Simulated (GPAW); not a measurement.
# Mg2Ge (Fm-3m) in GPAW: notebook

One crystal, Mg2Ge, is run at these levels: RPBE, LDA, AM05, PBEsol, PBE; tasks: optical spectrum.

Program: GPAW 26.7.0. These are calculated values, not measurements. Logs are shortened: lines on timing, memory, paths and dates and some standing lists are left out, and cuts for length are marked. The log counts tension as positive stress, the text compression.

## 1. The crystal as given

Symmetry: Fm-3m, No. 225, cubic system. Conventional cell: a = 6.378 Å, b = 6.378 Å, c = 6.378 Å, α = 90.00°, β = 90.00°, γ = 90.00°. Ge (site symmetry m-3m) is surrounded by 8 Mg at 2.76 Å. Around Mg (site symmetry -43m) lie 4 Ge at 2.76 Å.

## 2. Optical spectrum, RPBE

run.py reads:

```python
from ase.dft.bandgap import bandgap
from ase.io import read, write
from gpaw import GPAW, PW
from gpaw.response.df import DielectricFunction

atoms = read('Mg2Ge.xyz')

calc = GPAW(mode=PW(650),
            xc='RPBE',
            kpts={'size': (6, 6, 6), 'gamma': True},
            occupations={'name': 'fermi-dirac', 'width': 0.001},
            nbands=22,
            convergence={'density': 1e-06},
            maxiter=150,
            txt='gpaw.txt')
atoms.calc = calc
energy = atoms.get_potential_energy()
calc.write('gs.gpw')
write('result.traj', atoms)
print(f'Energy: {energy:.6f} eV')
print('Fermi level:', round(calc.get_fermi_level(), 4), 'eV')
print(f'Gap: {bandgap(calc)[0]:.4f} eV, direct: {bandgap(calc, direct=True)[0]:.4f} eV')

dense = calc.fixed_density(kpts={'size': (11, 11, 11), 'gamma': True},
                           nbands=48, convergence={'bands': 42, 'eigenstates': 1e-7},
                           update_fermi_level=True, txt='dense.txt')
dense.write('dense.gpw', mode='all')

df = DielectricFunction('dense.gpw', frequencies={'type': 'nonlinear', 'domega0': 0.05, 'omega2': 10},
                        eta=0.1, ecut=50, nbands=42, intraband=False, txt='df.txt')
for direction in ['x']:
    df.get_dielectric_function(xc='RPA', direction=direction, filename=f'df_{direction}.csv')
    e0, e = df.get_macroscopic_dielectric_constant(xc='RPA', direction=direction)
    print(f'{direction}: static eps {e0:.4f} without, {e:.4f} with local fields')
```

Mg2Ge.xyz reads:

```xyz
3
Lattice="0.0000000000 3.1890000000 3.1890000000 3.1890000000 0.0000000000 3.1890000000 3.1890000000 3.1890000000 0.0000000000" Properties=species:S:1:pos:R:3 pbc="T T T"
Ge     0.0000000000      0.0000000000      0.0000000000
Mg     4.7835000000      4.7835000000      4.7835000000
Mg     1.5945000000      1.5945000000      1.5945000000
```

Potentials or basis: the program's PAW data sets (release 1.2.1) made for this functional, pw.

Command:

```console
> OMP_NUM_THREADS=1 python run.py
```

gpaw.txt:

```text
__  _  _
 | _ |_)|_||  |
 |__||  | ||/\| - 26.7.0

Input parameters:
  mode=PW(ecut=650.0),
  convergence={'density': 1e-06},
  kpts=MonkhorstPack(size=(6, 6, 6), gamma=True),
  maxiter=150,
  nbands=22,
  occupations=Occupations(name='fermi-dirac', width=0.001),
  xc=XC(name='RPBE')

Diagonalizing LCAO Hamiltonian
Converting LCAO to pw mode

                      Mg

            Mg

       Ge

Atoms  # Å, Bohr magnetons
|   | symbol |        x |        y |        z |    initial magnetic moments |
|---|--------|----------|----------|----------|-----------------------------|
| 0 |     Ge | 0.000000 | 0.000000 | 0.000000 | ( 0.0000,  0.0000,  0.0000) |
| 1 |     Mg | 4.783500 | 4.783500 | 4.783500 | ( 0.0000,  0.0000,  0.0000) |
| 2 |     Mg | 1.594500 | 1.594500 | 1.594500 | ( 0.0000,  0.0000,  0.0000) |

Unit cell  # Å
| periodic |        x |        y |        z |  lengths |    angles |
|----------|----------|----------|----------|----------|-----------|
|      yes | 0.000000 | 3.189000 | 3.189000 | 4.509927 | 60.000000 |
|      yes | 3.189000 | 0.000000 | 3.189000 | 4.509927 | 60.000000 |
|      yes | 3.189000 | 3.189000 | 0.000000 | 4.509927 | 60.000000 |

Number of symmetries: 48
Symmetry operations  # r_c * U_cc + t_c -> r_c
|    | kind |            matrix            |
|----|------|------------------------------|
|  0 |  σ   |  1, 0, 0,  1, 0,-1,  1,-1, 0 |
|  1 |  C2  |  1, 0, 0,  1,-1, 0,  1, 0,-1 |
|  2 |  E   |  1, 0, 0,  0, 1, 0,  0, 0, 1 |
|  3 |  σ   |  1, 0, 0,  0, 0, 1,  0, 1, 0 |
|  4 |  C4  |  1, 0,-1,  1, 0, 0,  1,-1, 0 |
|  5 |  S6  |  1, 0,-1,  1,-1, 0,  1, 0, 0 |
|  6 |  σ   |  1, 0,-1,  0, 1,-1,  0, 0,-1 |
|  7 |  C3  |  1, 0,-1,  0, 0,-1,  0, 1,-1 |
|  8 |  S6  |  1,-1, 0,  1, 0, 0,  1, 0,-1 |
|  9 |  C4  |  1,-1, 0,  1, 0,-1,  1, 0, 0 |
| 10 |  C3  |  1,-1, 0,  0,-1, 1,  0,-1, 0 |
| 11 |  σ   |  1,-1, 0,  0,-1, 0,  0,-1, 1 |
| 12 |  σ   |  0, 1, 0,  1, 0, 0,  0, 0, 1 |
| 13 |  C4  |  0, 1, 0,  0, 1,-1, -1, 1, 0 |
| 14 |  C3  |  0, 1, 0,  0, 0, 1,  1, 0, 0 |
| 15 |  S6  |  0, 1, 0, -1, 1, 0,  0, 1,-1 |
| 16 |  C2  |  0, 1,-1,  1, 0,-1,  0, 0,-1 |
| 17 |  σ   |  0, 1,-1,  0, 1, 0, -1, 1, 0 |
| 18 |  S4  |  0, 1,-1,  0, 0,-1,  1, 0,-1 |
| 19 |  C4  |  0, 1,-1, -1, 1, 0,  0, 1, 0 |
| 20 |  C3  |  0, 0, 1,  1, 0, 0,  0, 1, 0 |
| 21 |  σ   |  0, 0, 1,  0, 1, 0,  1, 0, 0 |
| 22 |  S6  |  0, 0, 1,  0,-1, 1, -1, 0, 1 |
| 23 |  C4  |  0, 0, 1, -1, 0, 1,  0,-1, 1 |
| 24 |  S4  |  0, 0,-1,  1, 0,-1,  0, 1,-1 |
| 25 |  C3  |  0, 0,-1,  0, 1,-1,  1, 0,-1 |
| 26 |  C2  |  0, 0,-1,  0,-1, 0, -1, 0, 0 |
| 27 |  S6  |  0, 0,-1, -1, 0, 0,  0,-1, 0 |
| 28 |  S4  |  0,-1, 1,  1,-1, 0,  0,-1, 0 |
| 29 |  C4  |  0,-1, 1,  0, 0, 1, -1, 0, 1 |
| 30 |  C2  |  0,-1, 1,  0,-1, 0,  1,-1, 0 |
| 31 |  σ   |  0,-1, 1, -1, 0, 1,  0, 0, 1 |
| 32 |  C3  |  0,-1, 0,  1,-1, 0,  0,-1, 1 |
| 33 |  S6  |  0,-1, 0,  0, 0,-1, -1, 0, 0 |
| 34 |  S4  |  0,-1, 0,  0,-1, 1,  1,-1, 0 |
| 35 |  C2  |  0,-1, 0, -1, 0, 0,  0, 0,-1 |
| 36 |  C2  | -1, 1, 0,  0, 1, 0,  0, 1,-1 |
| 37 |  S6  | -1, 1, 0,  0, 1,-1,  0, 1, 0 |
| 38 |  S4  | -1, 1, 0, -1, 0, 1, -1, 0, 0 |
| 39 |  C3  | -1, 1, 0, -1, 0, 0, -1, 0, 1 |
| 40 |  S6  | -1, 0, 1,  0, 0, 1,  0,-1, 1 |
| 41 |  C2  | -1, 0, 1,  0,-1, 1,  0, 0, 1 |
| 42 |  C3  | -1, 0, 1, -1, 1, 0, -1, 0, 0 |
| 43 |  S4  | -1, 0, 1, -1, 0, 0, -1, 1, 0 |
| 44 |  C2  | -1, 0, 0,  0, 0,-1,  0,-1, 0 |
| 45 |  i   | -1, 0, 0,  0,-1, 0,  0, 0,-1 |
| 46 |  σ   | -1, 0, 0, -1, 1, 0, -1, 0, 1 |
| 47 |  C2  | -1, 0, 0, -1, 0, 1, -1, 1, 0 |

BZ-sampling:
  Number of BZ points: 216
  Number of IBZ points: 16

  Monkhorst-Pack size: [6, 6, 6]
  Monkhorst-Pack shift: [0.08333333333333333, 0.08333333333333333, 0.08333333333333333]

K-points  # in reciprocal-cell coordinates
|     |                                coordinates |     weight |
|-----|--------------------------------------------|------------|
|   0 | (  0.00000000,   0.00000000,   0.00000000) | 0.00462963 |
|   1 | (  0.16666667,   0.16666667,   0.00000000) | 0.02777778 |
|   2 | (  0.16666667,   0.16666667,   0.16666667) | 0.03703704 |
|   3 | (  0.33333333,   0.16666667,   0.16666667) | 0.05555556 |
|   4 | (  0.33333333,   0.33333333,  -0.33333333) | 0.05555556 |
|   5 | (  0.33333333,   0.33333333,   0.00000000) | 0.02777778 |
|   6 | (  0.33333333,   0.33333333,   0.16666667) | 0.11111111 |
|   7 | (  0.33333333,   0.33333333,   0.33333333) | 0.03703704 |
|   8 | (  0.50000000,   0.33333333,  -0.33333333) | 0.11111111 |
|   9 | (  0.50000000,   0.33333333,  -0.16666667) | 0.05555556 |
| ... |                                            |            |
|  15 | (  0.50000000,   0.50000000,   0.50000000) | 0.01851852 |

Plane wave coefficients: 2457
Cutoff: 650.0 eV

Spin-components: 1 (collinear spins)
Bands:           22
Projectors:      15
Spin-degeneracy: 2
Datatype:        complex128

Parallelization:
  kpt:    1
  domain: 1
  band:   1

Density:
  Valence electrons: 24.0
  Components: 1
  Grid points: [27 27 27]
  Charge: 0.0  # |e|

Potential:
  Grid points: [27 27 27]

species:
  Ge:
    name:    Germanium
    Z:       32.0
    valence: 4
    core:    28
    charge:  0.0  # [|e|]
    compensation charges:
      type: gauss
      rc: 0.32  # [Å]
      lmax: 2
    cutoffs:
      filter: 1.77  # [Å]
      core: 3.42  # [Å]
    projectors
    | kind |    occ | energy [eV] | rcut [Å] |
    |------|--------|-------------|----------|
    |   4s |  2.000 |     -11.662 |    1.005 |
    |   4p |  2.000 |      -3.859 |    1.005 |
    |    s |        |      15.549 |    1.005 |
    |    p |        |      23.352 |    1.005 |
    |    d |        |       0.000 |    1.005 |

    Using partial waves for Ge as LCAO basis

  Mg:
    name:    Magnesium
    Z:       12.0
    valence: 10
    core:    2
    charge:  0.0  # [|e|]
    compensation charges:
      type: gauss
      rc: 0.33  # [Å]
      lmax: 2
    cutoffs:
      filter: 1.86  # [Å]
      core: 0.54  # [Å]
    projectors
    | kind |    occ | energy [eV] | rcut [Å] |
    |------|--------|-------------|----------|
    |   2s |  2.000 |     -80.012 |    1.090 |
    |   3s |  2.000 |      -4.684 |    1.090 |
    |   2p |  6.000 |     -46.607 |    1.085 |
    |   3p |  0.000 |      -1.360 |    1.085 |
    |    d |        |       0.000 |    1.037 |

    Using partial waves for Mg as LCAO basis

Reference energy: -68008.979697  # eV

eigensolver:
  PPCG
  Converge bands: occupied
  niter=2

density mixing:
  MSR1-Mixer
  Pratt-step length: 0.05
  Maximum mixing coefficient: 0.75
  Old densities: 10
  SVD Regularization: 0.005
  Good broyden scale: 1.0
  Trust region scale: 1.0
  Backstep threshold: 4.0
  History deletion threshold: 6.0
  Fourier metric: weight=20.0, sigma=0.015

occupation numbers:
  Fermi-Dirac:
    width: 0.0010  # eV

poisson solver:
  ecut: 5200.0  # eV

xc functional:
  name: RPBE with 2 nearest neighbor stencil

convergence criteria:
- Maximum integral of absolute [dens]ity change: 1e-06 electrons / valence electron
- Maximum [total energy] change in last 3 cyles: 0.0005 eV / valence electron
- Maximum integral of absolute [eigenst]ate change: 4e-08 eV^2 / valence electron
maximum number of iterations: 150

SCF iterations
|iter     | |      energy | eigst |  dens |
|---------|-|-------------|-------|-------|
|iter:   1| |   -8.030692 | +0.31 |       |
|iter:   2| |   -7.977527 | -1.65 | -1.17 |
|iter:   3| |   -7.766403 | -1.59 | -1.20 |
|iter:   4| |   -7.771873 | -2.39 | -1.84 |
|iter:   5| |   -7.772882c| -3.31 | -2.32 |
|iter:   6| |   -7.772899c| -4.97 | -3.47 |
|iter:   7| |   -7.772902c| -5.99 | -3.88 |
|iter:   8| |   -7.772903c| -7.75c| -4.86 |
|iter:   9| |   -7.772903c| -8.51c| -5.52 |
|iter:  10| |   -7.772903c| -8.87c| -6.44c|

Converged in 10 steps
Energy contributions relative to reference atoms: (reference = -68008.979697)

Energy contributions:
  Kinetic:          13.072815
  Coulomb:          -8.450335
  Zero:              0.013022
  External:          0.000000
  Xc:              -12.408405
  Entropy:          -0.000000
  Spinorbit:         0.000000
  ----------------------------
  Free energy:      -7.772903
  Extrapolated:     -7.772903

dipole moment: (-20.732659, -20.732659, -20.732659)  # |e|*Ang

Fermi level: 4.690
Eigenvalues  # (at kpt = [0.000, 0.000, 0.000])
| band index |      eig [eV] | occ [0-2] |
|------------|---------------|-----------|
|          0 |       -71.706 |     2.000 |
|        ... |               |           |
|          4 |       -38.302 |     2.000 |
|          5 |       -38.289 |     2.000 |
|          6 |       -38.289 |     2.000 |
|          7 |       -38.289 |     2.000 |
|          8 |        -5.066 |     2.000 |
|          9 |         4.652 |     2.000 |
[... 8 lines left out ...]
|         18 |        11.039 |     0.000 |
|         19 |        11.775 |     0.000 |
|        ... |               |           |
|         21 |        11.775 |     0.000 |

Gap: 0.147 eV
Transition (v -> c):
  (s=0, k=0, n=11, [0.00, 0.00, 0.00]) -> (s=0, k=12, n=12, [0.50, 0.50, 0.00])
Direct/indirect transitions are different
Direct gap: 1.180 eV
Transition at: (s=0, k=0, n=11, [0.00, 0.00, 0.00])
# Writing to gs.gpw (mode='')
```

Wall time 4 min (1 thread of Arm Neoverse V1, shared host); peak memory 0.48 GiB.

What came out:

* Free energy: -7.7729 eV
* Band gap on the k mesh: 0.15 eV, indirect (least direct gap 1.18 eV)

Dielectric function (mean over the directions given):
```
energy (eV)  real part  imaginary part
       0.25      15.12            0.11
       1.15      18.36            2.06
       2.18      26.03           13.79
       3.17       1.26           21.69
       4.16      -8.36            7.95
       5.16      -3.72            5.12
       6.15      -4.05            3.17
       7.12      -2.64            1.45
       8.16      -1.94            0.93
       9.18      -1.15            0.43
      10.06      -0.72            0.38
      11.09      -0.38            0.25
      12.08      -0.14            0.19
      13.00       0.06            0.16
      14.10       0.27            0.17
      15.13       0.36            0.16
      16.21       0.39            0.13
      17.36       0.49            0.14
      18.58       0.57            0.13
      19.87       0.62            0.16
```

Caveat: with so narrow a direct gap the onset needs a denser k mesh; the long-wavelength limit can be off by a per cent or two; independent-particle spectra lack excitons; an odd mesh through Γ misses points on the zone boundary, where band edges often lie. As with any semilocal functional, this RPBE gap is likely too small.

## 3. Optical spectrum, LDA

Changes to run.py since step 2:

```diff
@@ -8,3 +8,3 @@
 calc = GPAW(mode=PW(650),
-            xc='RPBE',
+            xc='LDA',
             kpts={'size': (6, 6, 6), 'gamma': True},
```

Mg2Ge.xyz is that of step 2.

Potentials or basis: the program's PAW data sets (release 1.2.1) made for this functional, pw.

Command:

```console
> OMP_NUM_THREADS=1 python run.py
```

gpaw.txt:

```text
__  _  _
 | _ |_)|_||  |
 |__||  | ||/\| - 26.7.0

Input parameters:
  mode=PW(ecut=650.0),
  convergence={'density': 1e-06},
  kpts=MonkhorstPack(size=(6, 6, 6), gamma=True),
  maxiter=150,
  nbands=22,
  occupations=Occupations(name='fermi-dirac', width=0.001),
  xc=XC(name='LDA')

Diagonalizing LCAO Hamiltonian
Converting LCAO to pw mode

                      Mg

            Mg

       Ge

Atoms  # Å, Bohr magnetons
|   | symbol |        x |        y |        z |    initial magnetic moments |
|---|--------|----------|----------|----------|-----------------------------|
| 0 |     Ge | 0.000000 | 0.000000 | 0.000000 | ( 0.0000,  0.0000,  0.0000) |
| 1 |     Mg | 4.783500 | 4.783500 | 4.783500 | ( 0.0000,  0.0000,  0.0000) |
| 2 |     Mg | 1.594500 | 1.594500 | 1.594500 | ( 0.0000,  0.0000,  0.0000) |

Unit cell  # Å
| periodic |        x |        y |        z |  lengths |    angles |
|----------|----------|----------|----------|----------|-----------|
|      yes | 0.000000 | 3.189000 | 3.189000 | 4.509927 | 60.000000 |
|      yes | 3.189000 | 0.000000 | 3.189000 | 4.509927 | 60.000000 |
|      yes | 3.189000 | 3.189000 | 0.000000 | 4.509927 | 60.000000 |

Number of symmetries: 48
Symmetry operations  # r_c * U_cc + t_c -> r_c
|    | kind |            matrix            |
|----|------|------------------------------|
|  0 |  σ   |  1, 0, 0,  1, 0,-1,  1,-1, 0 |
|  1 |  C2  |  1, 0, 0,  1,-1, 0,  1, 0,-1 |
|  2 |  E   |  1, 0, 0,  0, 1, 0,  0, 0, 1 |
|  3 |  σ   |  1, 0, 0,  0, 0, 1,  0, 1, 0 |
|  4 |  C4  |  1, 0,-1,  1, 0, 0,  1,-1, 0 |
[... 153 lines left out ...]
  Trust region scale: 1.0
  Backstep threshold: 4.0
  History deletion threshold: 6.0
  Fourier metric: weight=20.0, sigma=0.015

occupation numbers:
  Fermi-Dirac:
    width: 0.0010  # eV

poisson solver:
  ecut: 5200.0  # eV

xc functional:
  name: None

convergence criteria:
- Maximum integral of absolute [dens]ity change: 1e-06 electrons / valence electron
- Maximum [total energy] change in last 3 cyles: 0.0005 eV / valence electron
- Maximum integral of absolute [eigenst]ate change: 4e-08 eV^2 / valence electron
maximum number of iterations: 150

SCF iterations
|iter     | |      energy | eigst |  dens |
|---------|-|-------------|-------|-------|
|iter:   1| |  -10.302033 | +0.10 |       |
|iter:   2| |  -10.220994 | -2.40 | -1.15 |
|iter:   3| |   -9.874108 | -2.00 | -1.19 |
|iter:   4| |   -9.872269 | -3.50 | -1.85 |
|iter:   5| |   -9.872097c| -4.34 | -2.31 |
|iter:   6| |   -9.872099c| -6.28 | -3.58 |
|iter:   7| |   -9.872100c| -7.41c| -4.01 |
|iter:   8| |   -9.872100c| -7.60c| -4.93 |
|iter:   9| |   -9.872100c| -8.74c| -6.12c|

Converged in 9 steps
Energy contributions relative to reference atoms: (reference = -67872.277748)

Energy contributions:
  Kinetic:           9.736554
  Coulomb:          -5.632527
  Zero:             -0.160974
  External:          0.000000
  Xc:              -13.815153
  Entropy:          -0.000000
  Spinorbit:         0.000000
  ----------------------------
  Free energy:      -9.872100
  Extrapolated:     -9.872100

dipole moment: (-20.921961, -20.921961, -20.921961)  # |e|*Ang

Fermi level: 4.416
Eigenvalues  # (at kpt = [0.000, 0.000, 0.000])
| band index |      eig [eV] | occ [0-2] |
|------------|---------------|-----------|
|          0 |       -71.232 |     2.000 |
|        ... |               |           |
|          4 |       -38.685 |     2.000 |
|          5 |       -38.671 |     2.000 |
|          6 |       -38.671 |     2.000 |
|          7 |       -38.671 |     2.000 |
|          8 |        -5.452 |     2.000 |
|          9 |         4.334 |     2.000 |
[... 8 lines left out ...]
|         18 |        10.469 |     0.000 |
|         19 |        11.359 |     0.000 |
|        ... |               |           |
|         21 |        11.359 |     0.000 |

Gap: 0.114 eV
Transition (v -> c):
  (s=0, k=0, n=11, [0.00, 0.00, 0.00]) -> (s=0, k=12, n=12, [0.50, 0.50, 0.00])
Direct/indirect transitions are different
Direct gap: 0.927 eV
Transition at: (s=0, k=0, n=11, [0.00, 0.00, 0.00])
# Writing to gs.gpw (mode='')
```

stdout:

```text
Energy: -9.872100 eV
Fermi level: 4.4157 eV
Gap: 0.1137 eV, direct: 0.9270 eV
x: static eps 19.4446 without, 16.8941 with local fields
```

df.txt:

```text
NonLinearFrequencyDescriptor(from 0.000 to 104.177 eV, 393 points)
NonLinearFrequencyDescriptor(from 0.000 to 104.177 eV, 393 points)

Calculating chi0 body with:
    Ground state adapter containing:
    Number of spins: 1
    Number of kpoints: 1331
    Number of irreducible kpoints: 56
    Number of completely occupied states: 12
    Number of partially occupied states: 12

    Linear response parametrization:
    q_c: [0.0, 0.0, 0.0]
    Number of frequency points: 393
    Planewave cutoff: 50.0
    Number of bands: 42
    Number of planewaves: 59
    Broadening (eta): 0.1

Integrating chi0 body.

Symmetries of q_c:
    Direct symmetries (Uq -> q): 48
    Indirect symmetries (TUq -> q): 0
In total 48 allowed symmetries.

Integral kind: spectral function

Calculating chi0 optical extensions with:
    Ground state adapter containing:
    Number of spins: 1
    Number of kpoints: 1331
    Number of irreducible kpoints: 56
    Number of completely occupied states: 12
    Number of partially occupied states: 12

    Linear response parametrization:
    Number of frequency points: 393
    Planewave cutoff: 50.0
    Number of bands: 42
    Number of planewaves: 59
    Broadening (eta): 0.1
Integrating chi0 head and wings.

Symmetries of q_c:
    Direct symmetries (Uq -> q): 48
    Indirect symmetries (TUq -> q): 0
In total 48 allowed symmetries.

Integral kind: spectral function wings

Finished calculating chi0
```

It took 3.3 min on 1 thread of Arm Neoverse V1, shared host; peak memory 0.49 GiB.

Results:

```
Free energy            : -9.8721 eV
Band gap on the k mesh : 0.11 eV, indirect (least direct gap 0.93 eV)
```

Dielectric function (mean over the directions given):
| energy (eV) | real part | imaginary part |
| --- | --- | --- |
| 0.25 | 17.09 | 0.17 |
| 0.67 | 18.58 | 0.73 |
| 1.15 | 20.43 | 1.75 |
| 1.66 | 24.52 | 15.76 |
| 2.18 | 25.13 | 22.25 |
| 2.66 | -2.55 | 33.96 |
| 3.17 | -0.42 | 21.21 |
| 3.56 | -7.61 | 21.71 |
| 4.03 | -9.65 | 8.49 |
| 4.51 | -6.34 | 7.20 |
| 5.01 | -4.07 | 4.91 |
| 5.53 | -4.79 | 3.87 |
| 6.07 | -3.98 | 3.05 |
| 6.55 | -3.30 | 2.22 |
| 6.87 | -3.00 | 1.58 |
| 7.38 | -2.24 | 1.06 |
| 7.90 | -2.02 | 1.28 |
| 8.43 | -1.64 | 0.78 |
| 8.89 | -1.43 | 0.46 |
| 9.47 | -1.01 | 0.42 |
| 9.76 | -0.81 | 0.34 |
| 10.26 | -0.62 | 0.29 |
| 10.78 | -0.48 | 0.30 |
| 11.31 | -0.32 | 0.23 |
| 11.85 | -0.16 | 0.21 |
| 12.30 | -0.06 | 0.15 |
| 12.77 | 0.03 | 0.17 |
| 13.24 | 0.11 | 0.13 |
| 13.72 | 0.21 | 0.13 |
| 14.22 | 0.28 | 0.18 |
| 14.73 | 0.29 | 0.15 |
| 15.26 | 0.36 | 0.19 |
| 15.80 | 0.38 | 0.15 |
| 16.21 | 0.40 | 0.13 |
| 16.78 | 0.46 | 0.12 |
| 17.36 | 0.50 | 0.13 |
| 17.96 | 0.53 | 0.11 |
| 18.58 | 0.57 | 0.12 |
| 19.22 | 0.60 | 0.12 |
| 19.87 | 0.62 | 0.16 |

Caveat: with so narrow a direct gap the onset needs a denser k mesh; the long-wavelength limit can be off by a per cent or two; independent-particle spectra lack excitons; an odd mesh through Γ misses points on the zone boundary, where band edges often lie.

[end of part 1 of 3]
